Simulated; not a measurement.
FeNi (P4/mmm); free moments.

```
CELL_PARAMETERS angstrom
2.53300 0.00000 0.00000
0.00000 2.53300 0.00000
0.00000 0.00000 3.58200
ATOMIC_POSITIONS crystal
Fe 0.00000 0.00000 0.00000
Ni 0.50000 0.50000 0.50000
```

The source of the geometry is a structure as deposited in COD; atoms and cell stay fixed.

Settings: LDA, 15×15×11 k mesh, Fermi–Dirac smearing of 0.08 eV. LAPW is all-electron LAPW. Site moments are integrated in spheres about the atoms. Start moments (μB): Fe1 2.6, Ni2 0.7.

The self-consistent cycle went as follows.

```json
{"iteration": "1", "Harris–Foulkes energy less the last (meV)": "-79.184", "density residual (eV)": "5.3e-01", "M (μB)": "3.1303", "∫|m| (μB)": "3.2089"}
{"iteration": "2", "Harris–Foulkes energy less the last (meV)": "-1066.831", "density residual (eV)": "7.1e+00", "M (μB)": "2.8338", "∫|m| (μB)": "2.9295"}
{"iteration": "3", "Harris–Foulkes energy less the last (meV)": "37.166", "density residual (eV)": "4.6e-02", "M (μB)": "3.1289", "∫|m| (μB)": "3.2463"}
{"iteration": "4", "Harris–Foulkes energy less the last (meV)": "28.205", "density residual (eV)": "6.5e-03", "M (μB)": "3.1522", "∫|m| (μB)": "3.2855"}
{"iteration": "5", "Harris–Foulkes energy less the last (meV)": "16.144", "density residual (eV)": "1.2e-02", "M (μB)": "3.1677", "∫|m| (μB)": "3.3142"}
{"iteration": "6", "Harris–Foulkes energy less the last (meV)": "12.613", "density residual (eV)": "3.3e-04", "M (μB)": "3.1785", "∫|m| (μB)": "3.3354"}
{"iteration": "7", "Harris–Foulkes energy less the last (meV)": "8.052", "density residual (eV)": "7.7e-05", "M (μB)": "3.1889", "∫|m| (μB)": "3.3540"}
{"iteration": "8", "Harris–Foulkes energy less the last (meV)": "5.154", "density residual (eV)": "8.8e-05", "M (μB)": "3.1974", "∫|m| (μB)": "3.3692"}
{"iteration": "9", "Harris–Foulkes energy less the last (meV)": "3.177", "density residual (eV)": "4.6e-04", "M (μB)": "3.2045", "∫|m| (μB)": "3.3818"}
{"iteration": "10", "Harris–Foulkes energy less the last (meV)": "-161.248", "density residual (eV)": "6.3e-01", "M (μB)": "3.1869", "∫|m| (μB)": "3.3675"}
{"iteration": "11", "Harris–Foulkes energy less the last (meV)": "0.876", "density residual (eV)": "2.9e-06", "M (μB)": "3.2178", "∫|m| (μB)": "3.4054"}
{"iteration": "12", "Harris–Foulkes energy less the last (meV)": "0.025", "density residual (eV)": "1.4e-05", "M (μB)": "3.2331", "∫|m| (μB)": "3.4327"}
{"iteration": "13", "Harris–Foulkes energy less the last (meV)": "-0.012", "density residual (eV)": "3.5e-06", "M (μB)": "3.2330", "∫|m| (μB)": "3.4313"}
{"iteration": "14", "Harris–Foulkes energy less the last (meV)": "0.001", "density residual (eV)": "8.5e-07", "M (μB)": "3.2331", "∫|m| (μB)": "3.4311"}
{"iteration": "15", "Harris–Foulkes energy less the last (meV)": "0.000", "density residual (eV)": "7.5e-09", "M (μB)": "3.2337", "∫|m| (μB)": "3.4316"}
{"iteration": "16", "Harris–Foulkes energy less the last (meV)": "0.000", "density residual (eV)": "1.3e-07", "M (μB)": "3.2337", "∫|m| (μB)": "3.4316"}
{"iteration": "17", "Harris–Foulkes energy less the last (meV)": "0.000", "density residual (eV)": "4.8e-09", "M (μB)": "3.2337", "∫|m| (μB)": "3.4317"}
```

Site moments (μB): Fe1 2.63, Ni2 0.65. Cell moment 3.23 μB.

The runs typed with the search for lower states off end where their start leads. None of this fixes the real material's magnetic order: only patterns that fit the cell were computed, at zero temperature, with a functional that can overstate moments.

The run behind this (2 atoms in its input) took 2.5 min (wall time) on one thread of Arm Neoverse V1, with a peak memory of 1.1 GiB. The command was `dft run input.yaml --threads 1 --pin off --max-ram 3072MiB --backend cpu --events-out ev --progress --plain --runs-dir out`. The host was shared, and the program was a development build.
